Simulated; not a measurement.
Crystal: CaPd.

```
CELL_PARAMETERS angstrom
3.53533 -0.02160 0.00772
-0.02160 3.48721 0.00971
0.00772 0.00971 3.49488
ATOMIC_POSITIONS crystal
Pd 0.50000 0.50000 0.50000
Ca 0.00000 0.00000 0.00000
```

The cell comes from a database or a generator and needn't be the stable form of this composition.

The cell isn't the ideal one: cell strained at random at fixed volume.

- Program: an electronic-structure code
- Task: relaxation of cell and atoms
- Functional: LDA
- Dispersion: D3(BJ)
- Potentials or basis: all-electron LAPW, scalar-relativistic
- Basis error allowed: 0.001 eV/atom
- k mesh: 8 × 8 × 8
- Occupations: gaussian, width 0.05 eV
- Spin: no spin polarisation

At the start: volume 21.54 Å³/atom.

Question: Where does the relaxation end?

Answer: Over 10 steps the energy falls by 85.9 meV/atom and the volume is 18.68 Å³/atom (-13.3 %); space group P4/mmm (No. 123, to 0.05 Å).

Step by step:
```
step  energy change (eV)  largest force (eV/Å)  volume (Å³)
   1              0.0000                0.0000        43.08
   2             -0.1521                0.0000        37.51
   3             -0.1529                0.0000        37.77
   4             -0.1538                0.0000        37.87
   5             -0.1554                0.0000        37.89
   6             -0.1667                0.0000        37.67
   7             -0.1698                0.0000        37.74
   8             -0.1713                0.0000        37.36
   9             -0.1716                0.0000        37.36
  10             -0.1717                0.0000        37.36
```

Final structure:
```
CELL_PARAMETERS angstrom
3.45691 0.00158 0.00001
-0.00047 3.12459 0.00025
0.00001 -0.00068 3.45836
ATOMIC_POSITIONS crystal
Pd 0.50000 0.50000 0.50000
Ca 0.00000 0.00000 0.00000
```

Caveat: the dispersion damping was fitted for another functional or another form of the correction.

The LDA+D3(BJ) cell relaxation behind this (2 atoms in its input) took 5.8 min of wall time on one thread of Arm Neoverse V1, with a peak memory of 0.75 GiB. Launch command: `dft run input.yaml --threads 1 --pin off --max-ram 3072MiB --backend cpu --events-out ev --progress --plain --runs-dir out`. The host was shared with other jobs. The program was a development build.
